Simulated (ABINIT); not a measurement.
# WC (Fm-3m) in ABINIT: single point with PBE

Aim: the single point of WC with PBE.

All numbers are computed with ABINIT 10.8.3 (patched build); they aren't measurements. Logs are shortened: lines on timing, memory, paths and dates and some standing lists are left out, and cuts for length are marked. The log counts tension as positive stress, the text compression.

## Step 1: The structure

The structure is cubic, space group Fm-3m (No. 225). Conventional cell: a = 4.385 Å, b = 4.385 Å, c = 4.385 Å, α = 90.00°, β = 90.00°, γ = 90.00°. W (site symmetry m-3m) is surrounded by 6 C at 2.19 Å. C (site symmetry m-3m) has 6 W at 2.19 Å as nearest neighbours.

Measurements of this composition are mostly on another form, of space group No. 187.

## Step 2: Single point, PBE

Input file run.abi:

```
pp_dirpath "./"
pseudos "W.upf, C.upf"

acell 3.1009234508 3.1009234508 3.1009234508 Angstrom
rprim
     0.0000000000     0.7071067812     0.7071067812
     0.7071067812     0.0000000000     0.7071067812
     0.7071067812     0.7071067812     0.0000000000
ntypat 2
znucl 74 6
natom 2
typat 1 2
xred
     0.0000000000     0.0000000000     0.0000000000
     0.5000000000     0.5000000000     0.5000000000

ecut 31.0

kptopt 1
ngkpt 8 8 8
nshiftk 1
shiftk 0.0 0.0 0.0

ixc 11

nband 13
occopt 3
tsmear 0.05 eV

nstep 100
tolvrs 1.0e-10

iomode 3
prtwf 0
prtden 0
prteig 0
prtebands 0
```

Potentials or basis: PseudoDojo NC SR PBE v0.4.1 standard.

Command:

```console
$ mpirun --bind-to none -np 4 abinit run.abi > log 2>&1
```

run.abo:

```text
.Version 10.8.3 of ABINIT
 Symmetries : space group Fm -3 m (#225); Bravais cF (face-center cubic)
================================================================================
 Values of the parameters that define the memory need of the present run
     intxc =       0    ionmov =       0      iscf =       7    lmnmax =       8
     lnmax =       8     mgfft =      30  mpssoang =       4    mqgrid =    3001
     natom =       2  nloc_mem =       1    nspden =       1   nspinor =       1
    nsppol =       1      nsym =      48    n1xccc =    2501    ntypat =       2
    occopt =       3   xclevel =       2
       mpw =        1197          nfft =       27000          nkpt =          29
================================================================================
================================================================================

--------------------------------------------------------------------------------
------------- Echo of variables that govern the present computation ------------
--------------------------------------------------------------------------------
 -outvars: echo values of preprocessed input variables --------
            acell      5.8598960594E+00  5.8598960594E+00  5.8598960594E+00 Bohr
              amu      1.83850000E+02  1.20110000E+01
             ecut      3.10000000E+01 Hartree
              ixc          11
         kptrlatt        8    0    0      0    8    0      0    0    8
          kptrlen      4.68791685E+01
            natom           2
            nband          13
            ngfft          30      30      30
             nkpt          29
            nstep         100
             nsym          48
           ntypat           2
           occopt           3
           prtden           0
        prtebands           0
           prteig           0
            prtwf           0
            rprim      0.0000000000E+00  7.0710678120E-01  7.0710678120E-01
                       7.0710678120E-01  0.0000000000E+00  7.0710678120E-01
                       7.0710678120E-01  7.0710678120E-01  0.0000000000E+00
          spgroup         225
           tolvrs      1.00000000E-10
           tsmear      1.83746611E-03 Hartree
            typat      1  2
           xangst      0.0000000000E+00  0.0000000000E+00  0.0000000000E+00
                       2.1926840000E+00  2.1926840000E+00  2.1926840000E+00
            xcart      0.0000000000E+00  0.0000000000E+00  0.0000000000E+00
                       4.1435722407E+00  4.1435722407E+00  4.1435722407E+00
             xred      0.0000000000E+00  0.0000000000E+00  0.0000000000E+00
                       5.0000000000E-01  5.0000000000E-01  5.0000000000E-01
            znucl       74.00000    6.00000

================================================================================

 chkinp: Checking input parameters for consistency.

================================================================================
== DATASET  1 ==================================================================

--- !DatasetInfo
iteration_state: {dtset: 1, }
dimensions: {natom: 2, nkpt: 29, mband: 13, nsppol: 1, nspinor: 1, nspden: 1, mpw: 1197, }
cutoff_energies: {ecut:  31.0, pawecutdg:  -1.0, }
electrons: {nelect:   1.80000000E+01, charge:   0.00000000E+00, occopt:   3.00000000E+00, tsmear:   1.83746611E-03, }
meta: {optdriver: 0, ionmov: 0, optcell: 0, iscf: 7, paral_kgb: 0, }
...

 Exchange-correlation functional for the present dataset will be:
  GGA: Perdew-Burke-Ernzerhof functional - ixc=11
  J.P.Perdew, K.Burke, M.Ernzerhof, PRL 77, 3865 (1996)

 Real(R)+Recip(G) space primitive vectors, cartesian coordinates (Bohr,Bohr^-1):
 R(1)=  0.0000000  4.1435722  4.1435722  G(1)= -0.1206688  0.1206688  0.1206688
 R(2)=  4.1435722  0.0000000  4.1435722  G(2)=  0.1206688 -0.1206688  0.1206688
 R(3)=  4.1435722  4.1435722  0.0000000  G(3)=  0.1206688  0.1206688 -0.1206688
 Unit cell volume ucvol=  1.4228357E+02 bohr^3
 Angles (23,13,12)=  6.00000000E+01  6.00000000E+01  6.00000000E+01 degrees

 getcut: wavevector=  0.0000  0.0000  0.0000  ngfft=  30  30  30
         ecut(hartree)=     31.000   => boxcut(ratio)=   2.04488

--- Pseudopotential description ------------------------------------------------
- pspini: atom type   1  psp file is ./W.upf
12 -101130 3 -1 1396                          pspcod,pspxc,lmax,lloc,mmax
     nproj     2     2     2     2

- pspini: atom type   2  psp file is ./C.upf
12 -101130 1 -1 1248                          pspcod,pspxc,lmax,lloc,mmax
     nproj     2     2     0     0

   2.88375514E+02                                ecore*ucvol(ha*bohr**3)
--------------------------------------------------------------------------------

================================================================================

--- !BeginCycle
iteration_state: {dtset: 1, }
solver: {iscf: 7, nstep: 100, nline: 4, wfoptalg: 0, }
tolerances: {tolvrs: 1.00E-10, }
...

     iter   Etot(hartree)      deltaE(h)  residm     vres2
 ETOT  1  -81.667655221945    -8.167E+01 2.594E-01 5.363E+02
 ETOT  2  -81.537533614383     1.301E-01 2.696E-02 1.018E+03
 ETOT  3  -81.852399083562    -3.149E-01 7.297E-03 7.133E-01
 ETOT  4  -81.852637355273    -2.383E-04 1.138E-03 1.747E-01
 ETOT  5  -81.852646823429    -9.468E-06 7.052E-03 1.017E-01
 ETOT  6  -81.852678436615    -3.161E-05 1.627E-02 8.645E-03
 ETOT  7  -81.852681345980    -2.909E-06 8.056E-03 6.494E-05
 ETOT  8  -81.852681367727    -2.175E-08 1.123E-03 1.202E-07
 ETOT  9  -81.852681367760    -3.266E-11 5.042E-04 3.849E-10
 ETOT 10  -81.852681367763    -2.856E-12 7.867E-05 2.679E-10
 ETOT 11  -81.852681367760     2.274E-12 4.212E-05 6.087E-12

 At SCF step   11       vres2   =  6.09E-12 < tolvrs=  1.00E-10 =>converged.

 Cartesian components of stress tensor (hartree/bohr^3)
  sigma(1 1)=  7.88386780E-05  sigma(3 2)=  0.00000000E+00
  sigma(2 2)=  7.88386780E-05  sigma(3 1)=  0.00000000E+00
  sigma(3 3)=  7.88386780E-05  sigma(2 1)=  0.00000000E+00

--- !ResultsGS
iteration_state: {dtset: 1, }
comment   : Summary of ground state results
lattice_vectors:
- [  0.0000000,   4.1435722,   4.1435722, ]
- [  4.1435722,   0.0000000,   4.1435722, ]
- [  4.1435722,   4.1435722,   0.0000000, ]
lattice_lengths: [   5.85990,    5.85990,    5.85990, ]
lattice_angles: [ 60.000,  60.000,  60.000, ] # degrees, (23, 13, 12)
lattice_volume:   1.4228357E+02
convergence: {deltae:  2.274E-12, res2:  6.087E-12, residm:  4.212E-05, diffor: null, }
etotal    :  -8.18526814E+01
entropy   :   0.00000000E+00
fermie    :   6.90624037E-01
cartesian_stress_tensor: # hartree/bohr^3
- [  7.88386780E-05,   0.00000000E+00,   0.00000000E+00, ]
- [  0.00000000E+00,   7.88386780E-05,   0.00000000E+00, ]
- [  0.00000000E+00,   0.00000000E+00,   7.88386780E-05, ]
pressure_GPa:  -2.3195E+00
xred      :
- [  0.0000E+00,   0.0000E+00,   0.0000E+00,  W]
- [  5.0000E-01,   5.0000E-01,   5.0000E-01,  C]
cartesian_forces: # hartree/bohr
- [ -0.00000000E+00,  -0.00000000E+00,  -0.00000000E+00, ]
- [ -0.00000000E+00,  -0.00000000E+00,  -0.00000000E+00, ]
force_length_stats: {min:   0.00000000E+00, max:   0.00000000E+00, mean:   0.00000000E+00, }
...

 Integrated electronic density in atomic spheres:
 ------------------------------------------------
 Atom  Sphere_radius  Integrated_density
    1        2.00000         10.16664105
    2        2.00000          4.12151367
================================================================================

 ----iterations are completed or convergence reached----

 Mean square residual over all n,k,spin=   22.451E-08; max=  42.122E-06
 reduced coordinates (array xred) for    2 atoms
       0.000000000000      0.000000000000      0.000000000000
       0.500000000000      0.500000000000      0.500000000000
 rms dE/dt=  0.0000E+00; max dE/dt=  0.0000E+00; dE/dt below (all hartree)
    1       0.000000000000      0.000000000000      0.000000000000
    2       0.000000000000      0.000000000000      0.000000000000

 cartesian coordinates (angstrom) at end:
    1      0.00000000000000     0.00000000000000     0.00000000000000
    2      2.19268400004278     2.19268400004278     2.19268400004278

 cartesian forces (hartree/bohr) at end:
    1     -0.00000000000000    -0.00000000000000    -0.00000000000000
    2     -0.00000000000000    -0.00000000000000    -0.00000000000000
 frms,max,avg= 0.0000000E+00 0.0000000E+00   0.000E+00  0.000E+00  0.000E+00 h/b

 cartesian forces (eV/Angstrom) at end:
    1     -0.00000000000000    -0.00000000000000    -0.00000000000000
    2     -0.00000000000000    -0.00000000000000    -0.00000000000000
 frms,max,avg= 0.0000000E+00 0.0000000E+00   0.000E+00  0.000E+00  0.000E+00 e/A
 length scales=  5.859896059417  5.859896059417  5.859896059417 bohr
              =  3.100923450800  3.100923450800  3.100923450800 angstroms
 Fermi (or HOMO) energy (hartree) =   0.69062   Average Vxc (hartree)=  -0.51750
 Eigenvalues (hartree) for nkpt=  29  k points:
 kpt#   1, nband= 13, wtk=  0.00195, kpt=  0.0000  0.0000  0.0000 (reduced coord)
  -2.08673   -0.76341   -0.76341   -0.76341    0.10470    0.58538    0.58538    0.58538
   0.64686    0.64686    0.64686    0.65123    0.65123
      occupation numbers for kpt#   1
   2.00000    2.00000    2.00000    2.00000    2.00000    2.00000    2.00000    2.00000
   2.00000    2.00000    2.00000    2.00000    2.00000
 prteigrs : prtvol=0 or 1, do not print more k-points.

--- !EnergyTerms
iteration_state     : {dtset: 1, }
comment             : Components of total free energy in Hartree
kinetic             :  2.44248322652839E+01
hartree             :  8.58018729888841E+00
xc                  : -1.87300198729318E+01
Ewald energy        : -6.60083123481053E+01
psp_core            :  2.02676614478711E+00
local_psp           : -4.45028758191801E+01
non_local_psp       :  1.23572330370440E+01
internal            : -8.18521892942140E+01
'-kT*entropy'       : -4.92073546412690E-04
total_energy        : -8.18526813677604E+01
total_energy_eV     : -2.22732492796734E+03
band_energy         : -4.33941336614337E+00
...

 Cartesian components of stress tensor (hartree/bohr^3)
  sigma(1 1)=  7.88386780E-05  sigma(3 2)=  0.00000000E+00
  sigma(2 2)=  7.88386780E-05  sigma(3 1)=  0.00000000E+00
  sigma(3 3)=  7.88386780E-05  sigma(2 1)=  0.00000000E+00

-Cartesian components of stress tensor (GPa)         [Pressure= -2.3195E+00 GPa]
- sigma(1 1)=  2.31951399E+00  sigma(3 2)=  0.00000000E+00
- sigma(2 2)=  2.31951399E+00  sigma(3 1)=  0.00000000E+00
- sigma(3 3)=  2.31951399E+00  sigma(2 1)=  0.00000000E+00

== END DATASET(S) ==============================================================
================================================================================

 -outvars: echo values of variables after computation  --------
            acell      5.8598960594E+00  5.8598960594E+00  5.8598960594E+00 Bohr
           etotal     -8.1852681368E+01
            fcart     -0.0000000000E+00 -0.0000000000E+00 -0.0000000000E+00
                      -0.0000000000E+00 -0.0000000000E+00 -0.0000000000E+00
            rprim      0.0000000000E+00  7.0710678120E-01  7.0710678120E-01
                       7.0710678120E-01  0.0000000000E+00  7.0710678120E-01
                       7.0710678120E-01  7.0710678120E-01  0.0000000000E+00
           strten      7.8838677979E-05  7.8838677979E-05  7.8838677979E-05
                       0.0000000000E+00  0.0000000000E+00  0.0000000000E+00
           xangst      0.0000000000E+00  0.0000000000E+00  0.0000000000E+00
                       2.1926840000E+00  2.1926840000E+00  2.1926840000E+00
             xred      0.0000000000E+00  0.0000000000E+00  0.0000000000E+00
                       5.0000000000E-01  5.0000000000E-01  5.0000000000E-01
 Calculation completed.
```

It took 6.6 s on 4 MPI ranks of Arm Neoverse V1, shared host; peak memory 0.24 GiB.

Results:

| Item | Value |
| --- | --- |
| Free energy | -2227.3249 eV |
| Band gap on the k mesh | none (metal or under the smearing width) |
| Valence electrons inside the program's atomic spheres | W 10.17; C 4.12 |

Caveat: the cutoff is too short for stress, so the log's stress isn't used. The run has no spin-orbit coupling, so splittings on W are missing.
